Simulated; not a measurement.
## Field gradients of TaAg7S6 from run to run

Cell of run 1: an entry of the Crystallography Open Database (COD; perhaps a calculated or model structure), taken as it stands.

```cif
data_TaAg7S6
_symmetry_space_group_name_H-M 'Pc'
_symmetry_Int_Tables_number 7
_cell_length_a 7.4530
_cell_length_b 7.4026
_cell_length_c 12.9016
_cell_angle_alpha 90.000
_cell_angle_beta 125.218
_cell_angle_gamma 90.000
loop_
_atom_site_label
_atom_site_type_symbol
_atom_site_symmetry_multiplicity
_atom_site_Wyckoff_symbol
_atom_site_fract_x
_atom_site_fract_y
_atom_site_fract_z
Ta Ta 2 a 0.0000 0.7460 0.5000
Ag3 Ag 2 a 0.4820 0.9260 0.1910
Ag5 Ag 2 a 0.8530 0.6470 0.1520
Ag7 Ag 2 a 0.0750 0.7090 0.0290
Ag9 Ag 2 a 0.4740 0.5110 0.2650
Ag11 Ag 2 a 0.6970 0.9740 0.9900
Ag13 Ag 2 a 0.3770 0.5670 0.4500
Ag15 Ag 2 a 0.2110 0.8810 0.7920
S17 S 2 a 0.3770 0.7500 0.6340
S19 S 2 a 0.9060 0.0020 0.3660
S21 S 2 a 0.2400 0.7600 0.2700
S23 S 2 a 0.8670 0.5030 0.3470
S25 S 2 a 0.4700 0.7400 0.0100
S27 S 2 a 0.8170 0.7500 0.6010
```

One atom of each set is listed.

Relaxed positions (PBE, cell held):

Ta (0.0039, 0.7470, 0.4985)
Ag3 (0.4797, 0.9194, 0.2124)
Ag5 (0.8452, 0.6126, 0.1488)
Ag7 (0.0568, 0.7138, 0.0271)
Ag9 (0.4241, 0.5122, 0.2392)
Ag11 (0.7070, 0.9654, 0.9887)
Ag13 (0.3650, 0.5365, 0.4385)
Ag15 (0.2545, 0.8315, 0.7920)
S17 (0.3837, 0.7553, 0.6122)
S19 (0.8938, 0.0031, 0.3742)
S21 (0.2308, 0.7672, 0.2649)
S23 (0.8540, 0.5138, 0.3539)
S25 (0.4790, 0.7728, 0.0255)
S27 (0.8686, 0.7442, 0.6212)

All runs are DFT with the program (plane waves and PAW, scalar-relativistic unless spin–orbit coupling is named, Γ-centred meshes, Fermi–Dirac smearing where given) in this cell.

Run 1: PBE, atoms as given; 420 eV, 5×4×3 k-points, smearing 0.02 eV.
Run 2: PBE, atoms relaxed; 420 eV, 5×4×3 k-points, smearing 0.02 eV.
Run 3: r2SCAN, at the relaxed atoms; 500 eV, 5×4×3 k-points, smearing 0.02 eV.

**Question.** What does each run give, and what moves the gradients most?

**Answer.** 

```
run   Ta V_zz (η)  Ag11 V_zz (η)  Ag15 V_zz (η)
  1  13.20 (0.81)   -9.50 (0.57)    7.40 (0.45)
  2  10.54 (0.73)   -7.93 (1.00)   -8.82 (0.49)
  3  10.80 (0.73)   -9.94 (0.97)  -10.60 (0.44)
```

V_zz in 10²¹ V/m²; 3 of the 14 sets of like atoms are followed. Against run 1, the gradient tensors on these sites move by at most 7.33 in run 2 (Ta), 7.34 in run 3 (Ag11). Taken one at a time, the positions of the atoms (as given or relaxed) move the tensors on these sites by up to 7.33 (largest principal value of the change, on Ta), the functional (r2SCAN with its higher cutoff) by 2.06 (Ag11). On some sites the largest principal value moves to another axis from run to run, and the sign of V_zz can flip with it.

Without spin–orbit coupling the gradients at and beside Ta can be off by some per cent, at some sites by more. With these PAW files V_zz is typically within 2 to 3 % of all-electron values, but misses above 10 % occur on Ta. In run 1 the gap is small for the k-mesh or the smearing, and small gradients can still move by 0.1 × 10²¹ V/m² or more. In runs 1, 3 the atoms aren't at the calculated equilibrium (largest force 1.5, 0.27 eV/Å).

Cost: 3 timed runs behind this (inputs of 28 atoms) took 2.7 to 14 min of wall time each, on 4 threads of Arm Neoverse V2. Launch command: `dft run input.yaml --threads 4 --pin off --max-ram 8192MiB --backend cpu --events-out ev --progress --plain --runs-dir out`. The hosts were shared, and the program was a development build.
